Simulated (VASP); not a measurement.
B2W: electric field gradients with PBE

Crystal: B2W.

```
CELL_PARAMETERS angstrom
2.98310 0.00000 0.00000
-1.49155 2.58344 0.00000
0.00000 0.00000 13.87900
ATOMIC_POSITIONS crystal
B 0.33333 0.66667 0.97570
B 0.66667 0.33333 0.47570
B 0.33333 0.66667 0.52430
B 0.66667 0.33333 0.02430
B 0.33333 0.66667 0.75000
B 0.66667 0.33333 0.25000
B 0.00000 0.00000 0.25000
B 0.00000 0.00000 0.75000
W 0.33333 0.66667 0.13759
W 0.66667 0.33333 0.63759
W 0.33333 0.66667 0.36241
W 0.66667 0.33333 0.86241
```

```
Program                : VASP 6.6.1
Task                   : electric field gradients
Functional             : PBE
Potentials or basis    : VASP PAW PBE potentials, release 64 (B, W_sv)
Cutoff                 : 520 eV
k mesh                 : 12 × 12 × 3
Occupations            : fermi-dirac, width 0.05 eV
Spin                   : no spin polarisation
Dipole correction      : no
Further INCAR settings : ALGO = Fast; EDIFF = 1e-08; NBANDS = 52
```

```json
{
  "Pressure": "13.1 GPa",
  "Largest force": "1.119 eV/Å",
  "Band gap on the k mesh": "none (metal or under the smearing width)"
}
```

Forces on the atoms (eV/Å):
```
B    0.000  0.000  0.375
B    0.000  0.000  0.375
B    0.000  0.000 -0.375
B    0.000  0.000 -0.375
B    0.000  0.000  0.000
B    0.000  0.000  0.000
B    0.000  0.000  0.000
B    0.000  0.000  0.000
W    0.000  0.000 -1.119
W    0.000  0.000 -1.119
W    0.000  0.000  1.119
W    0.000  0.000  1.119
```

Stress tensor (GPa, compression positive):
```
14.31  0.00  0.00
 0.00 14.31  0.00
 0.00  0.00 10.65
```

Levels at points of the mesh, in eV from the Fermi level:
```csv
k point,band 36,band 37,band 38,band 39,band 40,band 41,band 42,band 43,band 44,band 45
"(0.00, 0.00, 0.00)",-2.07,-1.76,-1.76,-1.60,-1.20,-0.69,-0.69,0.37,0.37,0.77
"(0.50, 0.00, 0.00)",-3.00,-2.98,-2.92,-0.41,1.58,2.02,2.36,2.38,2.70,2.76
```

Electric field gradients, principal values (V/Å²):
| atom | Vxx | Vyy | Vzz |
| --- | --- | --- | --- |
| 1 B | 3.297 | 3.297 | -6.594 |
| 2 B | 3.297 | 3.297 | -6.594 |
| 3 B | 3.297 | 3.297 | -6.594 |
| 4 B | 3.297 | 3.297 | -6.594 |
| 5 B | -1.031 | -1.031 | 2.062 |
| 6 B | -1.031 | -1.031 | 2.062 |
| 7 B | -0.201 | -0.201 | 0.403 |
| 8 B | -0.201 | -0.201 | 0.403 |
| 9 W | 48.581 | 48.582 | -97.163 |
| 10 W | 48.581 | 48.582 | -97.163 |
| 11 W | 48.581 | 48.582 | -97.163 |
| 12 W | 48.581 | 48.582 | -97.163 |

It took 2.5 min on 1 thread of Intel(R) Xeon(R) 6975P-C (Granite Rapids), with other jobs on the host, peak memory 0.33 GiB.

Caveat: forces of over 1 eV/Å show positions far from the minimum, so gaps and moduli don't describe the material at rest. Spin-orbit coupling is left out, which matters for the levels of W.
